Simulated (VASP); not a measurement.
Crystal: Zr.

```xyz
1
Lattice="-1.8100 1.8100 1.8100 1.8100 -1.8100 1.8100 1.8100 1.8100 -1.8100" Properties=species:S:1:pos:R:3 pbc="T T T"
Zr    0.0000    0.0000    0.0000
```

This isn't the form of Zr at room conditions, which is hcp.

```yaml
Program: VASP 6.6.1
Task: relaxation of cell and atoms
Functional: PBEsol
Dispersion: D3
Potentials_or_basis: VASP PAW PBE potentials, release 64 (Zr_sv)
Cutoff: 600 eV
k_mesh: 10 × 10 × 10
Occupations: fermi-dirac, width 0.05 eV
Spin: no spin polarisation
```

At the start: pressure -9.8 GPa; volume 23.72 Å³/atom.

Q: Where does the relaxation end?

A: Over 3 steps the energy falls by 96.7 meV/atom and the volume is 20.88 Å³/atom (-12.0 %); space group Im-3m (No. 229, to 0.05 Å).

The path:
| step | energy change (eV) | largest force (eV/Å) | pressure (GPa) | volume (Å³) |
| --- | --- | --- | --- | --- |
| 1 | 0.0000 | 0.0000 | -9.78 | 23.72 |
| 2 | -0.0443 | 0.0000 | 10.11 | 19.09 |
| 3 | -0.0967 | 0.0000 | -0.02 | 20.88 |

Final structure:
```xyz
1
Lattice="-1.7348 1.7348 1.7348 1.7348 -1.7348 1.7348 1.7348 1.7348 -1.7348" Properties=species:S:1:pos:R:3 pbc="T T T"
Zr    0.0000    0.0000    0.0000
```

Caveat: the PAW data sets were made with another functional, which shifts forces and pressure a little; the volume moved by -12 % from the deposited cell, more than functionals usually miss; pairwise dispersion overbinds metals, which lowers pressure and volume.

Run time: the PBEsol+D3 cell relaxation behind this needed 70 s (wall time) on one MPI rank of Intel Xeon Platinum 8488C (Sapphire Rapids). Launch command: `mpirun -np 1 vasp_std > vasp.out`. The host was shared with other jobs.
